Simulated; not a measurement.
BaO:

```
CELL_PARAMETERS angstrom
0.00000 2.75000 2.75000
2.75000 0.00000 2.75000
2.75000 2.75000 0.00000
ATOMIC_POSITIONS crystal
Ba 0.00000 0.00000 0.00000
O 0.50000 0.50000 0.50000
```

Base run:

| Item | Value |
| --- | --- |
| Program | unnamed code |
| Functional | PBEsol |
| Potentials or basis | all-electron LAPW, scalar-relativistic |
| Cutoff | 198 eV (chosen from the basis error) |
| Basis error allowed | 0.001 eV/atom |
| k mesh | 8 × 8 × 8 |
| Occupations | fermi-dirac, width 0.05 eV |
| Spin | no spin polarisation |

Its results: band gap on the k mesh 1.86 eV, direct; pressure -0.4 GPa.

Question: The run is repeated on the same cell with these changes: functional from PBEsol to LDA. What comes out?

Answer: Band gap on the k mesh 1.83 eV, direct; pressure -2.8 GPa.

LDA binds more tightly than PBEsol, so the same cell stands under less pressure.

Caveats: spin-orbit coupling is left out, which moves the levels of the heavy elements.

Wall-clock times with 2 atoms in the input: LDA band structure, 8.3 s; PBEsol band structure, 8.4 s. They ran on one thread of Arm Neoverse V2. Each time covers all that its run computed. The hosts were shared, so the times are rough. The program was a development build.
